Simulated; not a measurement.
# WC: relaxing cell and atoms and elastic constants

Aim: for WC, 2 runs in a chain (relaxing cell and atoms and elastic constants).

Method: DFT PBE, scalar-relativistic, plane waves, PAW.

**Experimental background.**

High-energy synchrotron X-ray diffraction in transmission, on WC grains in a cemented-carbide substrate with 6 wt.% Co, gives a (101) plane spacing of 1.88126 Å at room temperature [1]. This is about 0.1% below the tabulated spacing, a difference that the source ascribes to the limited accuracy of the detector calibration [1]. Zero-point motion and thermal expansion make the room-temperature spacing larger than that of a static lattice, by roughly one or two tenths of a percent.

Followed on heating, the same reflection gives a linear expansion coefficient rising from about 4 × 10⁻⁶ /K at room temperature to about 6 × 10⁻⁶ /K at 1100 °C [1]. The (101) spacing depends on both a and c, so these coefficients belong to neither axis alone.

Inelastic neutron scattering from powder at room temperature shows two acoustic peaks in the phonon density of states, near 25 meV, mostly from transverse branches, and at about 30 meV, from the longitudinal branch [2]. They are features of the whole spectrum, not zone-centre frequencies.

Sound velocity measurements on polycrystalline WC give 4400 m/s for transverse and 7180 m/s for longitudinal waves [3]. Weighing and measuring the sample gives a density of 15.43 g/cm³ [3], a percent or two below that of the ideal crystal.

Sources

[1] "Stress-controlled decomposition routes in cubic AlCrN films assessed by in-situ high-temperature high-energy grazing incidence transmission X-ray diffraction" (2019, doi:10.1038/s41598-019-54307-7)
[2] "Direct Observation of Chiral Phonons by Inelastic X-ray Scattering" (2021, arXiv:2108.06631)
[3] "Synergistic effect of workfunction and acoustic impedance mismatch for improved thermoelectric performance in GeTe/WC composite" (2021, arXiv:2107.03803)

Compared below:

From “Reflectance spectral studies of spark plasma sintered tungsten carbide pellet”, 2024, arxiv:2411.15754, for a ceramic of WC: lattice constant a 2.906 Å; lattice constant c 2.837 Å.

The runs below are set against these values where they give the same quantity.

## 1. Starting point

Symmetry: P-6m2, No. 187, hexagonal system. Conventional cell: a = 2.910 Å, b = 2.910 Å, c = 2.840 Å, α = 90.00°, β = 90.00°, γ = 120.00°. W (site symmetry -6m2) is surrounded by 6 C at 2.20 Å. C (site symmetry -6m2) has 6 W at 2.20 Å in its first shell of neighbours.

Structure file:

```xyz
2
Lattice="2.9100 0.0000 0.0000 -1.4550 2.5201 0.0000 0.0000 0.0000 2.8400" Properties=species:S:1:pos:R:3 pbc="T T T"
W     0.0000    0.0000    0.0000
C     0.0000    1.6801    1.4200
```

## 2. Relaxing cell and atoms: WC, no spin

input.yaml

```yaml
crystal:
  lattice:
    - [2.91, 0.0, 0.0]
    - [-1.455, 2.52013393, 0.0]
    - [0.0, 0.0, 2.84]
  atoms:
    - { symbol: W, position: [0.0, 0.0, 0.0] }
    - { symbol: C, position: [0.3333333333, 0.6666666667, 0.5] }
scf:
  occupations: { method: gaussian, width: 0.2 }
output:
  forces: true
  stress: true
  eigenvalues: true
  write_density: true
  write_potential: true
  elf: true
  volumetric_format: npy
kpoints:
  mp_grid: { grid: [30, 30, 26] }
hamiltonian:
  xc: pbe
relax:
  f_tol: 0.003
  max_steps: 60
  cell: { stress_tol: 0.02 }
```

On the command line:

```console
dft run input.yaml --threads 8 --pin off --max-ram 24576MiB --backend cpu --events-out ev --progress --plain --runs-dir out
```

The program printed:

```text
Warning: RAYON_NUM_THREADS=8 ignored (pool sized by the plan → 8); use --threads N
Engine: dft, aarch64-unknown-linux-gnu
Pseudopotentials: kind: paw
Pseudopotential: W, paw, valence charge 14, recommended cutoff 420 eV (normal), W.paw
Pseudopotential: C, paw, valence charge 4, recommended cutoff 420 eV (normal), C.paw
Functional definition: PBE
  parameter kappa = 0.804
  parameter beta = 0.06672455060314922
  exchange = pbe_x(kappa = kappa, mu = beta*pi^2/3)
  correlation = pbe_c(beta = beta)
Crystal: 2 atoms, lattice volume = 20.827 Å³
Basis set: ecut = 420 eV, 405 PW (Γ), exchange–correlation on 40×40×40 points (8 copies of the dense FFT grid, shifted against one another)
Bands: 13, of which v1, the nominal top of the filled ones, is band 9 counted from 1 (8 counted from 0)
Symmetry: 12 space group operations
Space group: P-6m2 (ITA 187), of the structure as read, at distance tolerance 2.8e-5 Å
k-points: 1274 of 23400 (time reversal used)
Non-local potential: W, projectors of the file, l = 0: 3, l = 1: 2, l = 2: 2, l = 3: 1
Non-local potential: C, projectors of the file, l = 0: 2, l = 1: 2, l = 2: 1
PAW form: soft (Blöchl's): semilocal exchange-correlation on the pseudo side does not see the compensation charge
PAW one-centre angular grid: W, 590 points (default); XC on 64 Gauss nodes
PAW one-centre angular grid: C, 110 points (default); XC on 64 Gauss nodes
Initial density: superposition of atomic densities (neutral atoms: chi_scale 0, normalization atom), corrected by the library's trained network
Initial wavefunctions: pseudopotential atomic-orbital guess
Functional: x = pbe(κ = 0.804, μ = 0.2195149727645171), c = pbe(β = 0.06672455060314922)
SCF iter   1: F=—  HF=-10636.055803 eV  |F-HF|=—  |Δ(HF+E_count)|=         —  Δρ=7.15e-3  dr2=2.45e-3  ethr=1.77e-3  ⟨swp⟩=5.1  Hψ=81628  notcnv=0
preconditioner: auto → none  [metal: Δε(μ)=0.002 eV  Ē_g=10.061 eV  σ=0.200 eV  W_gap=0.00  n_scr=8 (ndim 8)  ℏωp=25.7 eV  f_vac=0.000  D(μ)=0.29/eV (n_scr^D=0)  sad-step TF]
SCF iter   2: F=—  HF=-10636.058159 eV  |F-HF|=—  |Δ(HF+E_count)|=   2.36e-3  Δρ=4.12e-3  dr2=8.47e-4  ethr=1.36e-5  ⟨swp⟩=1.7  Hψ=30232  notcnv=0
SCF iter   3: F=—  HF=-10636.059195 eV  |F-HF|=—  |Δ(HF+E_count)|=   1.04e-3  Δρ=2.80e-4  dr2=1.25e-5  ethr=4.70e-6  ⟨swp⟩=2.3  Hψ=24950  notcnv=0
SCF iter   4: F=—  HF=-10636.059189 eV  |F-HF|=—  |Δ(HF+E_count)|=   5.87e-6  Δρ=8.15e-5  dr2=5.07e-7  ethr=6.94e-8  ⟨swp⟩=2.0  Hψ=26431  notcnv=0
iter 5 did not close the SCF: its close was put off for the readings that it lacked (scf_convergence_deferred on its scf_iter line)
SCF iter   5: F=-10636.059190 eV  HF=-10636.059190 eV  |F-HF|=7.82e-9  |Δ(HF+E_count)|=   4.71e-7  Δρ=1.08e-5  dr2=1.61e-8  ethr=2.82e-9  ⟨swp⟩=2.0  Hψ=26330  notcnv=0
SCF iter   6: F=-10636.059190 eV  HF=-10636.059190 eV  |F-HF|=1.76e-10  |Δ(HF+E_count)|=   3.27e-9  Δρ=1.56e-6  dr2=3.60e-10  ethr=8.93e-11  ⟨swp⟩=6.0  Hψ=93947  notcnv=0
SCF 1 converged in 6 iterations: F = -10636.059190 eV  dr2 = 3.60e-10
relax step   1: F+E_penalty+E_count = -10636.05918977 eV  Δ(F+E_penalty+E_count) = +0.000e0 eV  max|allowed force component| = 3.516e-16 eV/Å  Δτ_max = 0.0000 Å  P = +4.139 GPa  Ω = 20.827 Å³  (6 SCF iters, dr2 threshold 1.00e-7 eV, accepted)
Crystal: 2 atoms, lattice volume = 21.199 Å³
Initial density: handed on by an earlier stage of this run
Initial wavefunctions: those handed on with the density
iter 1 solved again at ethr=1.53e-5 eV; its pass at ethr=3.10e-3 eV (dr2=2.75e-3 eV) is discarded
SCF iter   1: F=—  HF=-10636.059359 eV  |F-HF|=—  |Δ(HF+E_count)|=         —  Δρ=3.46e-3  dr2=2.84e-3  ethr=1.53e-5  ⟨swp⟩=2.0  Hψ=97953  notcnv=0
preconditioner: auto → none  [metal: Δε(μ)=0.001 eV  Ē_g=9.897 eV  σ=0.200 eV  W_gap=0.00  n_scr=8 (ndim 8)  ℏωp=25.5 eV  f_vac=0.000  D(μ)=0.31/eV (n_scr^D=0)]
SCF iter   2: F=—  HF=-10636.058782 eV  |F-HF|=—  |Δ(HF+E_count)|=   5.78e-4  Δρ=1.35e-3  dr2=4.53e-4  ethr=1.53e-5  ⟨swp⟩=1.5  Hψ=18829  notcnv=0
SCF iter   3: F=—  HF=-10636.058687 eV  |F-HF|=—  |Δ(HF+E_count)|=   9.46e-5  Δρ=1.74e-4  dr2=4.88e-6  ethr=2.52e-6  ⟨swp⟩=2.1  Hψ=20562  notcnv=0
SCF iter   4: F=—  HF=-10636.058684 eV  |F-HF|=—  |Δ(HF+E_count)|=   3.18e-6  Δρ=2.78e-5  dr2=5.42e-8  ethr=2.71e-8  ⟨swp⟩=2.2  Hψ=22449  notcnv=0
iter 5 did not close the SCF: its close was put off for the readings that it lacked (scf_convergence_deferred on its scf_iter line)
SCF iter   5: F=-10636.058684 eV  HF=-10636.058684 eV  |F-HF|=2.27e-10  |Δ(HF+E_count)|=   3.99e-8  Δρ=2.41e-6  dr2=3.60e-10  ethr=3.01e-10  ⟨swp⟩=2.6  Hψ=26487  notcnv=0
SCF iter   6: F=-10636.058684 eV  HF=-10636.058684 eV  |F-HF|=1.09e-11  |Δ(HF+E_count)|=  3.13e-10  Δρ=4.93e-7  dr2=1.34e-11  ethr=2.00e-12  ⟨swp⟩=5.0  Hψ=85028  notcnv=0
the search or the solves at the SCF's close seem to have found levels that the self-consistency loop had missed (the run counts 1). By its estimate they hold under 1e-12 electrons; where the run keeps them, the occupations were computed again with them
SCF 2 converged in 6 iterations: F = -10636.058684 eV  dr2 = 1.34e-11
relax step   2: F+E_penalty+E_count = -10636.05868392 eV  Δ(F+E_penalty+E_count) = +5.059e-4 eV  max|allowed force component| = 1.480e-16 eV/Å  Δτ_max = 0.0000 Å  P = -2.372 GPa  Ω = 21.199 Å³  energy of the carried Pulay correction = -7.147e-4 eV  (6 SCF iters, dr2 threshold 2.00e-7 eV, accepted)
Crystal: 2 atoms, lattice volume = 21.054 Å³
iter 1 solved again at ethr=2.21e-6 eV; its pass at ethr=3.10e-3 eV (dr2=3.97e-4 eV) is discarded
SCF iter   1: F=—  HF=-10636.061775 eV  |F-HF|=—  |Δ(HF+E_count)|=         —  Δρ=1.34e-3  dr2=3.80e-4  ethr=2.21e-6  ⟨swp⟩=1.1  Hψ=100148  notcnv=0
preconditioner: auto → none  [metal: Δε(μ)=0.002 eV  Ē_g=9.965 eV  σ=0.200 eV  W_gap=0.00  n_scr=8 (ndim 8)  ℏωp=25.6 eV  f_vac=0.000  D(μ)=0.30/eV (n_scr^D=0)]
SCF iter   2: F=—  HF=-10636.061682 eV  |F-HF|=—  |Δ(HF+E_count)|=   9.32e-5  Δρ=5.08e-4  dr2=5.26e-5  ethr=2.11e-6  ⟨swp⟩=2.0  Hψ=21118  notcnv=0
SCF iter   3: F=—  HF=-10636.061668 eV  |F-HF|=—  |Δ(HF+E_count)|=   1.41e-5  Δρ=8.64e-5  dr2=1.14e-6  ethr=2.92e-7  ⟨swp⟩=2.3  Hψ=21130  notcnv=0
iter 4 did not close the SCF: its close was put off for the readings that it lacked (scf_convergence_deferred on its scf_iter line)
SCF iter   4: F=-10636.061668 eV  HF=-10636.061668 eV  |F-HF|=3.43e-9  |Δ(HF+E_count)|=   3.61e-9  Δρ=1.04e-5  dr2=7.78e-9  ethr=6.35e-9  ⟨swp⟩=2.3  Hψ=21914  notcnv=0
iter 5 did not close the SCF: its close was put off for the readings that it lacked (scf_convergence_deferred on its scf_iter line)
SCF iter   5: F=-10636.061668 eV  HF=-10636.061668 eV  |F-HF|=9.09e-12  |Δ(HF+E_count)|=   5.41e-9  Δρ=9.25e-7  dr2=7.05e-11  ethr=4.32e-11  ⟨swp⟩=2.5  Hψ=25713  notcnv=0
SCF iter   6: F=-10636.061668 eV  HF=-10636.061668 eV  |F-HF|=0.00e0  |Δ(HF+E_count)|=  3.09e-11  Δρ=2.17e-7  dr2=2.57e-12  ethr=1.00e-12  ⟨swp⟩=4.6  Hψ=78861  notcnv=0
the search or the solves at the SCF's close seem to have found levels that the self-consistency loop had missed (the run counts 1). By its estimate they hold under 1e-12 electrons; where the run keeps them, the occupations were computed again with them
SCF 3 converged in 6 iterations: F = -10636.061668 eV  dr2 = 2.57e-12
relax step   3: F+E_penalty+E_count = -10636.06166752 eV  Δ(F+E_penalty+E_count) = -2.984e-3 eV  max|allowed force component| = 1.388e-16 eV/Å  Δτ_max = 0.0000 Å  P = -0.074 GPa  Ω = 21.054 Å³  energy of the carried Pulay correction = -4.371e-4 eV  (6 SCF iters, dr2 threshold 2.00e-7 eV, accepted)
[... 15 lines left out ...]
relax step   4: F+E_penalty+E_count = -10636.06167609 eV  Δ(F+E_penalty+E_count) = -8.574e-6 eV  max|allowed force component| = 2.035e-16 eV/Å  Δτ_max = 0.0000 Å  P = -0.001 GPa  Ω = 21.050 Å³  energy of the carried Pulay correction = -4.294e-4 eV  (7 SCF iters, accepted)
[... 16 lines left out ...]
relax step   5: F+E_penalty+E_count = -10636.06212734 eV  Δ(F+E_penalty+E_count) = -4.512e-4 eV  max|allowed force component| = 2.220e-16 eV/Å  Δτ_max = 0.0000 Å  P = +0.019 GPa  Ω = 21.050 Å³  stress off target by 2.38e-2 GPa  SCF on the basis re-selected at this cell (its energy is not comparable with the rows above)  (9 SCF iters)
[... 15 lines left out ...]
relax step   6: F+E_penalty+E_count = -10636.06212533 eV  Δ(F+E_penalty+E_count) = +2.005e-6 eV  max|allowed force component| = 1.388e-16 eV/Å  Δτ_max = 0.0000 Å  P = +0.000 GPa  Ω = 21.051 Å³  energy of the carried Pulay correction = -2.085e-6 eV  (7 SCF iters, accepted)
iter 1 solved again at ethr=4.51e-8 eV; its pass at ethr=3.10e-3 eV (dr2=8.12e-6 eV) is discarded
SCF iter   1: F=—  HF=-10636.062130 eV  |F-HF|=—  |Δ(HF+E_count)|=         —  Δρ=6.93e-7  dr2=4.35e-11  ethr=4.51e-8  ⟨swp⟩=3.4  Hψ=133037  notcnv=0
eigensolver tolerance schedule: the retry pair's looser diagonalisation over-reported the residual by 186698.40 of it (diagonalisation noise at an unbounded share of the residual, at the tolerance the schedule requests for it); recorded, not acted on — ethr = c·dr2/N_el stays at c = 1.0e-1
SCF iter   2: F=—  HF=-10636.062127 eV  |F-HF|=—  |Δ(HF+E_count)|=   3.25e-6  Δρ=3.69e-7  dr2=1.91e-11  ethr=1.00e-12  ⟨swp⟩=3.7  Hψ=39200  notcnv=0
SCF iter   3: F=—  HF=-10636.062127 eV  |F-HF|=—  |Δ(HF+E_count)|=  1.82e-12  Δρ=2.41e-7  dr2=7.41e-12  ethr=1.00e-12  ⟨swp⟩=1.0  Hψ=16562  notcnv=0
iter 4 did not close the SCF: its close was put off for the readings that it lacked (scf_convergence_deferred on its scf_iter line)
SCF iter   4: F=-10636.062127 eV  HF=-10636.062127 eV  |F-HF|=5.46e-12  |Δ(HF+E_count)|=    0.00e0  Δρ=2.56e-8  dr2=8.72e-14  ethr=1.00e-12  ⟨swp⟩=1.0  Hψ=16562  notcnv=0
iter 5 did not close the SCF: its close was put off for the readings that it lacked (scf_convergence_deferred on its scf_iter line)
SCF iter   5: F=-10636.062127 eV  HF=-10636.062127 eV  |F-HF|=3.64e-12  |Δ(HF+E_count)|=  5.46e-12  Δρ=2.10e-8  dr2=4.44e-14  ethr=1.00e-12  ⟨swp⟩=1.0  Hψ=16562  notcnv=0
iter 6 did not close the SCF: its close was put off for the readings that it lacked (scf_convergence_deferred on its scf_iter line)
SCF iter   6: F=-10636.062127 eV  HF=-10636.062127 eV  |F-HF|=3.64e-12  |Δ(HF+E_count)|=  3.64e-12  Δρ=1.53e-8  dr2=2.95e-14  ethr=1.00e-12  ⟨swp⟩=1.0  Hψ=16562  notcnv=0
iter 7 did not close the SCF: its close was put off for the readings that it lacked (scf_convergence_deferred on its scf_iter line)
SCF iter   7: F=-10636.062127 eV  HF=-10636.062127 eV  |F-HF|=3.64e-12  |Δ(HF+E_count)|=    0.00e0  Δρ=5.72e-9  dr2=3.23e-15  ethr=1.00e-12  ⟨swp⟩=1.0  Hψ=16562  notcnv=0
SCF iter   8: F=-10636.062127 eV  HF=-10636.062127 eV  |F-HF|=7.28e-12  |Δ(HF+E_count)|=  5.46e-12  Δρ=1.29e-9  dr2=1.92e-16  ethr=1.00e-12  ⟨swp⟩=2.0  Hψ=43549  notcnv=0
SCF 7 converged in 8 iterations: F = -10636.062127 eV  dr2 = 1.92e-16
relax step   7: F+E_penalty+E_count = -10636.06212714 eV  Δ(F+E_penalty+E_count) = -1.805e-6 eV  max|allowed force component| = 1.665e-16 eV/Å  Δτ_max = 0.0000 Å  P = +0.000 GPa  Ω = 21.051 Å³  stress off target by 1.46e-4 GPa  SCF on the basis re-selected at this cell (its energy is not comparable with the rows above)  (8 SCF iters)
basis re-selected at this cell: Δ(F+E_penalty+E_count) = -1.805e-6 eV, ΔP = +0.000 GPa vs the last step (what re-selecting the basis moved, of the pressure what is left beyond the Pulay correction that the steps carried, after the strain that the cell walked since its last selection, with what the two solves' SCF thresholds leave and, on support functions, any second-order correction that the steps lacked; it is no measure of the basis error at this ecutwfc). This SCF's stress stands 1.46e-4 GPa from its target on what of the cell is left free (relax.cell.stress_tol is 2.00e-2 GPa) and its largest allowed force component is 1.67e-16 eV/Å (relax.f_tol is 3.00e-3 eV/Å): within both
SCF converged after 8 iterations
Free energy (F): -10636.062127 eV
Harris-Foulkes:  -10636.062127 eV  (|F-HF|=7.28e-12)
Internal energy: -10636.056191 eV  (E = F + TS)
E sigma→0 (E₀):  -10636.059159 eV
Entropy (-TS):   -0.005936 eV (-2.968 meV/atom)
Fermi energy:    20.253357 eV
--- Per-component energies (eV) ---
  E_band       = -64.150175
  E_kinetic    = 540.753436
  E_local      = -675.167611  (includes V_loc(G=0)·N_el)
  E_nonlocal   = 25.361088
  E_hartree    = 237.898045
  E_xc         = -316.187288
  E_vxc        = -299.961185  (∫ρ·V_xc dr)
  E_paw        = -8661.049963  (= ΣΔE_a)
  E_vpaw       = -130.931936  (= ΣTr[D̂ρ^β])
  E_aug_tail   = -0.000056  (compensation charges beyond the density's cutoff)
  E_ewald      = -1787.663843
  E_smearing   = -0.005936  (= −TS)
  E_closure    = -0.000000  (closes the sum)
  Σ components = -10636.062127   (vs F -10636.062127, Δ=0.00e0)
--- Forces (eV/Å), atoms counted from 1 ---
  atom   1  W      0.00000000    -0.00000000    -0.00000000
  atom   2  C      0.00000000    -0.00000000    -0.00000000
  max |Σ_I F_I| component: 4.07e-16 eV/Å
--- Stress (GPa, compression-positive) ---
        0.000146      -0.000000      -0.000000
       -0.000000       0.000146       0.000000
       -0.000000      -0.000000      -0.000053
  P = ⅓ Tr σ = 0.0001 GPa (0.001 kbar)
--- Band table (eV; the first three rows and the last of 1274) ---
  k-point 0: bands = ["-53.7125", "-17.7264", "-17.6334", "-17.6334", "5.9133", "16.0193", "16.9556", "16.9556", "20.3510", "23.4199", "23.4199", "25.7913", "25.7913"]
  k-point 1: bands = ["-53.7119", "-17.7374", "-17.6325", "-17.6325", "5.9491", "16.0029", "16.9720", "16.9720", "20.3414", "23.2801", "23.2801", "25.8822", "25.8822"]
  k-point 2: bands = ["-53.7102", "-17.7695", "-17.6298", "-17.6298", "6.0556", "15.9454", "17.0206", "17.0206", "20.3276", "22.9291", "22.9291", "26.0822", "26.0822"]
  k-point 1273: bands = ["-53.6135", "-18.2596", "-18.1011", "-18.0532", "9.3772", "13.1527", "14.9033", "18.6378", "19.6118", "24.5664", "26.4700", "27.6961", "29.2523"]
--- Relaxed structure (5 steps of the walk, 5 accepted, 2 SCFs on fresh bases) ---
  F+E_penalty+E_count = -10636.06212714 eV   max|allowed force component| = 1.665e-16 eV/Å   (the final SCF, on the basis selected at the relaxed cell)
  cell:  # Å, volume = 21.0512 Å³
    - [2.92233780355098, 1.3697710378813623e-18, 3.394980163913431e-34]
    - [-1.46116890177549, 2.5308187763147676, 1.2426489853365734e-34]
    - [3.3133139711250023e-34, 3.3133139711250023e-34, 2.8463243967672684]
  atoms:
    - { symbol: W, position: [3.0814879110195774e-33, -3.700743415524894e-17, -5.934729841099874e-67] }
    - { symbol: C, position: [0.3333333333333333, 0.6666666666666666, 0.5] }
```

Run time: 52 s. Hardware: 8 threads of Arm Neoverse V1, shared host; peak memory 0.83 GiB.

Step by step:

| step | E - E(step 1) (eV/cell) | largest force component (eV/Å) | pressure (GPa) | volume (Å³) |
| --- | --- | --- | --- | --- |
| 1 | 0.0000 | 0.0000 | 4.14 | 20.83 |
| 2 | 0.0005 | 0.0000 | -2.37 | 21.20 |
| 3 | -0.0025 | 0.0000 | -0.07 | 21.05 |
| 4 | -0.0025 | 0.0000 | 0.00 | 21.05 |
| 5 | -0.0029 | 0.0000 | 0.02 | 21.05 |
| 6 | -0.0029 | 0.0000 | 0.00 | 21.05 |
| 7 | -0.0029 | 0.0000 | 0.00 | 21.05 |

Step 1 is the start. Steps 5, 7 each repeat the geometry before them on a plane-wave basis chosen anew, so the energy can jump there without any move. The walk judges its steps with a correction for the finite basis (Pulay term) that this column leaves out, so accepted steps can climb here and lower ones be refused.

|  | before | after | change |
| --- | --- | --- | --- |
| a (Å) | 2.910 | 2.922 | +0.4 % |
| b (Å) | 2.910 | 2.922 | +0.4 % |
| c (Å) | 2.840 | 2.846 | +0.2 % |
| volume (Å³/atom) | 10.41 | 10.53 | +1.1 % |
| shortest distance (Å) | 2.200 | 2.207 | +0.3 % |
| space group (0.01 Å) | P-6m2 | P-6m2 | same |

Forces and stress were held to the start's 12 operations: a distortion of lower symmetry was not tested.

Density in a lattice plane of the grid's cell (edges 2.92 and 2.85 Å, at 0.667 of the third edge), which holds C.

Ten even steps from '0' (0.25 e/Å³) to '9' (1.74 e/Å³):
```
321000000000001234566654
211100000000011123455543
211111111111111122333332
111122222222211111111111
111223444443321111111111
112345566655432110000000
122456788876542210000000
123568999998653210000000
123578999998753210000000
123579999999753210000000
123578999998753210000000
123568999998653210000000
122456788876542210000000
112345566655432110000000
111223444443321111111111
111122222222211111111111
211111111111111122333332
211100000000011123455543
321000000000001234566654
321000000000001234677764
```
Columns run along the first of these edges and rows up along the second, over one cell in 24 and 20 even steps from the bottom left corner. Atoms in the plane (fractional): C at (0.33, 0.50).

ELF in the same plane.

Values, 12 rows by 12 columns:
```
0.24 0.20 0.25 0.31 0.34 0.31 0.25 0.20 0.24 0.35 0.40 0.35
0.20 0.30 0.45 0.56 0.59 0.56 0.45 0.30 0.20 0.22 0.24 0.22
0.26 0.50 0.68 0.73 0.73 0.73 0.68 0.50 0.26 0.16 0.13 0.16
0.43 0.69 0.76 0.70 0.63 0.70 0.76 0.69 0.43 0.20 0.14 0.20
0.57 0.74 0.69 0.40 0.19 0.40 0.69 0.74 0.57 0.30 0.20 0.30
0.61 0.75 0.62 0.22 0.02 0.22 0.62 0.75 0.61 0.34 0.23 0.34
0.57 0.74 0.69 0.40 0.19 0.40 0.69 0.74 0.57 0.30 0.20 0.30
0.43 0.69 0.76 0.70 0.63 0.70 0.76 0.69 0.43 0.20 0.14 0.20
0.26 0.50 0.68 0.73 0.73 0.73 0.68 0.50 0.26 0.16 0.13 0.16
0.20 0.30 0.45 0.56 0.59 0.56 0.45 0.30 0.20 0.22 0.24 0.22
0.24 0.20 0.25 0.31 0.34 0.31 0.25 0.20 0.24 0.35 0.40 0.35
0.28 0.18 0.18 0.20 0.21 0.20 0.18 0.18 0.28 0.42 0.49 0.43
```
Columns run along the first of these edges and rows up along the second, over one cell in 12 and 12 even steps from the bottom left corner. Atoms in the plane (fractional): C at (0.33, 0.50).

Both are smooth fields of the valence electrons: close to the nuclei they are not physical.

Outside the cores ELF peaks at 0.81 beside C, off the lines to its neighbours, 0.7 Å from C; 0.67 between the atoms, 1.7 Å from W.

(Part 1 of 2 ends here.)
